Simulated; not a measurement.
What does the program print for the nuclei with this input?

The cell is a computed structure from the Materials Project (it need not be an observed phase), atoms as given.

```yaml
crystal:
  lattice:
    - [6.1343199168, 0.0, 0.0]
    - [0.0, 6.1343199168, 0.0]
    - [0.0, 0.0, 6.1343199168]
  atoms:
    - { symbol: Cu, position: [0.0, 0.0, 0.0] }
    - { symbol: Cu, position: [0.5, 0.0, 0.5] }
    - { symbol: Cu, position: [0.5, 0.5, 0.0] }
    - { symbol: Cu, position: [0.0, 0.5, 0.5] }
    - { symbol: Se, position: [0.39030787, 0.39030787, 0.39030787] }
    - { symbol: Se, position: [0.10969213, 0.60969213, 0.89030787] }
    - { symbol: Se, position: [0.89030787, 0.10969213, 0.60969213] }
    - { symbol: Se, position: [0.60969213, 0.89030787, 0.10969213] }
    - { symbol: Se, position: [0.60969213, 0.60969213, 0.60969213] }
    - { symbol: Se, position: [0.89030787, 0.39030787, 0.10969213] }
    - { symbol: Se, position: [0.10969213, 0.89030787, 0.39030787] }
    - { symbol: Se, position: [0.39030787, 0.10969213, 0.89030787] }
kpoints:
  mp_grid: { grid: [6, 6, 6] }
scf:
  occupations: { method: fermi_dirac, width: 0.05 }
hamiltonian:
  xc: r2scan
  pseudopotentials: { kind: paw, frozen_core: stored }
output:
  forces: true
  stress: true
  populations: true
  efg: { quadrupole_moments_barn: { Cu: -0.22 } }
```

```sh
dft run input.yaml --threads 1 --pin off --max-ram 3072MiB --backend cpu --events-out ev --progress --plain --runs-dir out
```

Of the output, the block on the nuclei alone is shown; the set-up, the SCF iterations, energies, forces and stress are cut. One atom of each set with nearly equal values is shown.

```
--- PAW observables at the nuclei: V_zz in 10²¹ V/m², potentials from the cell's mean, atoms counted from 1 ---
  atom   1  Cu V_zz =    +0.574374   η = 0.0000   by run symmetry: allowed   C_q = -3.0554 MHz
            electrostatic potential = -3757.284773 V   contact ρ = none
  atom   5  Se V_zz =   +36.011192   η = 0.0000   by run symmetry: allowed
            electrostatic potential = -4712.054293 V   contact ρ = none
```

The run took 60 s of wall time (60 s of CPU time) and 1.2 GiB at its peak, on 1 thread of Intel Xeon 6975P-C (Granite Rapids) (x86_64; 16 cores open to the job, memory cap 3.0 GiB, no GPU), a shared host with a load of 0.9 a core.

The run finds no gap above 0.1 eV (a metal, or nearly one), so the gradients can move by 10 % or more with the k-mesh.
